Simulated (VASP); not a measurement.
Wanted: the native input for a VASP 6.6.1 run.

- Task: single point
- Functional: PBEsol
- Potentials or basis: VASP PAW PBE potentials, release 64 (Lu, As)
- Cutoff: 520 eV
- k mesh: 4 × 4 × 4
- Occupations: gaussian, width 0.1 eV
- Spin: no spin polarisation
- Dipole correction: no
- Further INCAR settings: ALGO = Normal; EDIFF = 1e-07; NBANDS = 22

The structure of LuAs lies in POSCAR:

```
LuAs
1.0
    0.0000000000      2.8381907470      2.8381907470
    2.8381907470      0.0000000000      2.8381907470
    2.8381907470      2.8381907470      0.0000000000
Lu As
1 1
Direct
    0.5000000000      0.5000000000      0.5000000000
    0.0000000000      0.0000000000      0.0000000000
```

The cell is a database's computed one.

The input as run:

INCAR

```
SYSTEM = LuAs
ALGO = Normal
EDIFF = 1E-7
ENCUT = 520
GGA = PS
ISIF = 2
ISMEAR = 0
LASPH = .TRUE.
LCHARG = .TRUE.
LELF = .TRUE.
LREAL = .FALSE.
LVHAR = .TRUE.
LWAVE = .FALSE.
NBANDS = 22
NELM = 100
PREC = Accurate
SIGMA = 0.1
```

KPOINTS

```
k-points
0
G
  4 4 4
  0 0 0
```

Potentials or basis: VASP PAW PBE potentials, release 64 (Lu, As).

Launch:

```sh
$ cat potpaw_PBE.64/Lu/POTCAR potpaw_PBE.64/As/POTCAR > POTCAR
$ mpirun -np 1 vasp_std > vasp.out
```

It gave:

| Quantity | Value |
| --- | --- |
| Pressure | -2.3 GPa |
| Band gap on the k mesh | none (metal or under the smearing width) |

Caveat: the k mesh is coarse (spacing up to 0.48 Å⁻¹), so the values aren't converged; the PAW data sets were made with another functional, which shifts forces and pressure a little.

It took 14 s on 1 thread of Intel(R) Xeon(R) Platinum 8259CL CPU @ 2.50GHz (Skylake/Cascade Lake), on a shared host, peak memory 0.18 GiB.
